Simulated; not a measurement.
Input and command of a calculation (plane waves; scalar-relativistic PAW potentials unless the input names others):

```yaml
crystal:
  lattice:
    - [3.8288845525, 0.0, 0.0]
    - [0.0, 3.8288845525, 0.0]
    - [0.0, 0.0, 3.8288845525]
  atoms:
    - { symbol: Na, position: [0.0, 0.0, 0.0] }
    - { symbol: W, position: [0.5, 0.5, 0.5] }
    - { symbol: O, position: [0.5, 0.5, 0.0] }
    - { symbol: O, position: [0.0, 0.5, 0.5] }
    - { symbol: O, position: [0.5, 0.0, 0.5] }
basis:
  ecutwfc: 420
kpoints:
  mp_grid: { grid: [10, 10, 10] }
hamiltonian:
  xc: pbe
scf:
  occupations: { method: gaussian, width: 0.1 }
  mixing: { algorithm: broyden, beta: 1.5, ndim: 1, preconditioner: none }
  max_iter: 80
output:
  forces: true
  eigenvalues: true
  stress: true
```

```bash
dft run input.yaml --threads 1 --pin off --max-ram 2560MiB --backend cpu --events-out ev --progress --plain --runs-dir out
```

Task: What is wrong with this input?

Result: The program refuses it, because of mixing far too strong (scf.mixing: not typed → {"algorithm": "broyden", "beta": 1.5, "ndim": 1, "preconditioner": "none"}). Without that key it is accepted.

Abridged log:
```
Error: invalid value for `scf.mixing.beta`: must be finite and in (0, 1]; got 1.5
```